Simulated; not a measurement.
Input and command of a calculation (plane waves; scalar-relativistic PAW potentials unless the input names others):

```yaml
crystal:
  lattice:
    - [1.6092144556, -2.7872411973, 0.0]
    - [0.0, 0.0, -5.2430304416]
    - [9.8162081789, 5.295758275, 0.0]
  atoms:
    - { symbol: Ga, position: [0.4166666667, 0.000868313, 0.8333333333] }
    - { symbol: Ga, position: [0.9916666667, 0.000868313, 0.0833333333] }
    - { symbol: Ga, position: [0.4666666667, 0.000868313, 0.3333333333] }
    - { symbol: Ga, position: [-0.0583333333, 0.000868313, 0.5833333333] }
    - { symbol: Ga, position: [0.9083333333, 0.500868313, 0.9166666667] }
    - { symbol: Ga, position: [0.4833333333, 0.500868313, 0.1666666667] }
    - { symbol: Ga, position: [0.9583333333, 0.500868313, 0.4166666667] }
    - { symbol: Ga, position: [0.4333333333, 0.500868313, 0.6666666667] }
    - { symbol: "N", position: [0.4166666667, 0.624131687, 0.8333333333] }
    - { symbol: "N", position: [0.9916666667, 0.624131687, 0.0833333333] }
    - { symbol: "N", position: [0.4666666667, 0.624131687, 0.3333333333] }
    - { symbol: "N", position: [-0.0583333333, 0.624131687, 0.5833333333] }
    - { symbol: "N", position: [0.9083333333, 0.124131687, 0.9166666667] }
    - { symbol: "N", position: [0.4833333333, 0.124131687, 0.1666666667] }
    - { symbol: "N", position: [0.9583333333, 0.124131687, 0.4166666667] }
    - { symbol: "N", position: [0.4333333333, 0.124131687, 0.6666666667] }
basis:
  ecutwfc: 420
kpoints:
  mp_grid: { grid: [8, 5, 3] }
hamiltonian:
  xc: pbe
  hubbard: { sites: [{ species: "N", l: p, u_eff: 40.0 }] }
scf:
  occupations: { method: gaussian, width: 0.05 }
  max_iter: 60
output:
  forces: true
  eigenvalues: true
  stress: true
```

```bash
dft run input.yaml --threads 2 --pin off --max-ram 5120MiB --backend cpu --events-out ev --progress --plain --runs-dir out
```

Abridged log:
```
Ga: projections on atomic orbitals take those of the free atom [Ar] 3d10 4s2 4p1, of charge +0.00 (hamiltonian.pseudopotentials.projection_atoms); the dataset's partial waves leave at most 1.1e-6 of an orbital's norm unspanned inside its sphere
N: projections on atomic orbitals take those of the free atom [He] 2s2 2p3, of charge +0.00 (hamiltonian.pseudopotentials.projection_atoms); the dataset's partial waves leave at most 9.3e-9 of an orbital's norm unspanned inside its sphere
Pseudopotentials: kind: paw
Pseudopotential: Ga, paw, valence charge 13, recommended cutoff 420 eV (normal)
Pseudopotential: N, paw, valence charge 5, recommended cutoff 420 eV (normal)
Functional definition: PBE
Crystal: 16 atoms, lattice volume = 188.131 Å³
Basis set: ecut = 420 eV, 3709 PW (Γ), exchange–correlation on 48×72×150 points (8 copies of the dense FFT grid, shifted against one another)
Bands: 88, of which v1, the nominal top of the filled ones, is band 72 counted from 1 (71 counted from 0)
Symmetry: 2 space group operations
Space group: P21 (ITA 4), of the structure as read, at distance tolerance 5.7e-5 Å
k-points: 39 of 120 (time reversal used)
Initial density: superposition of atomic densities (chi_scale 0.1, normalization cell, long waves of neutral atoms under a Hubbard term (reshape's long-wave potential 0.00 eV rms, cloud 1.93 Å wide))
Initial wavefunctions: pseudopotential atomic-orbital guess
Functional: x = pbe(κ = 0.804, μ = 0.21951497), c = pbe(β = 0.06672455)
SCF iter   1: F=—  HF=-33108.196645 eV  |F-HF|=—  |Δ(HF+E_count)|=         —  Δρ=1.01e-1  dr2=1.87e1  ethr=3.10e-3  ⟨swp⟩=5.2  Hψ=11159  notcnv=0  defer=18
SCF iter   2: F=—  HF=-33160.803580 eV  |F-HF|=—  |Δ(HF+E_count)|=    5.26e1  Δρ=1.10e-1  dr2=2.63e1  ethr=3.10e-3  ⟨swp⟩=2.9  Hψ=7203  notcnv=0  defer=347
SCF iter   3: F=—  HF=-33194.659675 eV  |F-HF|=—  |Δ(HF+E_count)|=    3.39e1  Δρ=4.60e-2  dr2=1.74e0  ethr=3.10e-3  ⟨swp⟩=3.9  Hψ=7928  notcnv=0  defer=351
SCF iter   4: F=—  HF=-33194.069687 eV  |F-HF|=—  |Δ(HF+E_count)|=   5.90e-1  Δρ=2.10e-2  dr2=4.09e-1  ethr=1.21e-3  ⟨swp⟩=2.0  Hψ=7059  notcnv=0  defer=351
SCF iter   5: F=—  HF=-33194.305605 eV  |F-HF|=—  |Δ(HF+E_count)|=   2.36e-1  Δρ=1.01e-2  dr2=1.91e-1  ethr=2.84e-4  ⟨swp⟩=2.8  Hψ=7158  notcnv=0  defer=351
SCF iter   6: F=—  HF=-33194.345764 eV  |F-HF|=—  |Δ(HF+E_count)|=   4.02e-2  Δρ=4.57e-3  dr2=4.88e-2  ethr=1.33e-4  ⟨swp⟩=4.0  Hψ=6325  notcnv=0  defer=351
SCF iter   7: F=—  HF=-33194.369393 eV  |F-HF|=—  |Δ(HF+E_count)|=   2.36e-2  Δρ=5.82e-4  dr2=8.53e-4  ethr=3.39e-5  ⟨swp⟩=3.1  Hψ=5637  notcnv=0  defer=351
SCF iter   8: F=—  HF=-33194.370504 eV  |F-HF|=—  |Δ(HF+E_count)|=   1.11e-3  Δρ=1.05e-4  dr2=1.63e-5  ethr=5.92e-7  ⟨swp⟩=2.0  Hψ=6242  notcnv=0  defer=351
SCF iter   9: F=—  HF=-33194.370523 eV  |F-HF|=—  |Δ(HF+E_count)|=   1.84e-5  Δρ=5.31e-5  dr2=3.37e-6  ethr=1.13e-8  ⟨swp⟩=2.0  Hψ=6167  notcnv=0  defer=351
SCF iter  10: F=—  HF=-33194.370520 eV  |F-HF|=—  |Δ(HF+E_count)|=   2.25e-6  Δρ=9.01e-6  dr2=1.31e-7  ethr=2.34e-9  ⟨swp⟩=2.0  Hψ=5889  notcnv=0  defer=351
SCF iter  11: F=-33194.370521 eV  HF=-33194.370521 eV  |F-HF|=9.92e-9  |Δ(HF+E_count)|=   2.22e-7  Δρ=1.94e-6  dr2=7.29e-9  ethr=6.94e-11  ⟨swp⟩=11.1  Hψ=16377  notcnv=0
SCF 1 converged in 11 iterations: F = -33194.370521 eV  dr2 = 7.29e-9
SCF converged after 11 iterations
Free energy (F): -33194.370521 eV
Harris-Foulkes:  -33194.370521 eV  (|F-HF|=9.92e-9)
Internal energy: -33194.370521 eV  (E = F + TS)
E sigma→0 (E₀):  -33194.370521 eV
Fermi energy:    6.929673 eV
--- Forces (eV/Å), atoms counted from 1 ---
  atom   1  Ga     0.05357192    -0.23454173    -0.19163269
  atom   2  Ga    -0.23440587     0.59690410    -0.17700328
  atom   3  Ga     0.00683266    -0.00933828    -0.20460047
  atom   4  Ga    -0.00075595     0.00223982    -0.20352134
  atom   5  Ga     0.23440587    -0.59690410    -0.17700328
  atom   6  Ga    -0.05357192     0.23454173    -0.19163269
  atom   7  Ga     0.00075595    -0.00223982    -0.20352134
  atom   8  Ga    -0.00683266     0.00933828    -0.20460047
  atom   9  N      0.10045495    -0.35126751     0.21185674
  atom  10  N     -0.33192014     0.71834321     0.15812422
  atom  11  N      0.00619376    -0.01087718     0.20225301
  atom  12  N     -0.00022102     0.00137683     0.20448775
  atom  13  N      0.33192014    -0.71834321     0.15812422
  atom  14  N     -0.10045495     0.35126751     0.21185674
  atom  15  N      0.00022102    -0.00137683     0.20448775
  atom  16  N     -0.00619376     0.01087718     0.20225301
--- Stress (GPa, compression-positive) ---
      -29.374936       2.754447       0.000000
        2.754447     -23.513878       0.000000
        0.000000       0.000000     -33.124915
  P = ⅓ Tr σ = -28.6712 GPa (-286.712 kbar)
Occupation matrices written to <dir>
```

Problem. What is wrong with this input?

Solution. The fault is an enormous or negative U (hamiltonian.hubbard: not typed → {"sites": [{"species": "N", "l": "p", "u_eff": 40.0}]}, the first being the value of the sound run). Setting it back cures it. The run converged all the same, with an energy at zero smearing 9.3 eV/atom above the reference's (the Hamiltonian itself differs), pressure -28.67 GPa, largest force 0.807 eV/Å, gap on the mesh 12.50 eV, so convergence alone doesn't show that an input is right. A reference run from the same start on usual settings converged with pressure -0.19 GPa, largest force 0.443 eV/Å, gap on the mesh 1.58 eV.

It took 63 s on 2 threads of Arm Neoverse V1, on a shared host, peak memory 1 GiB.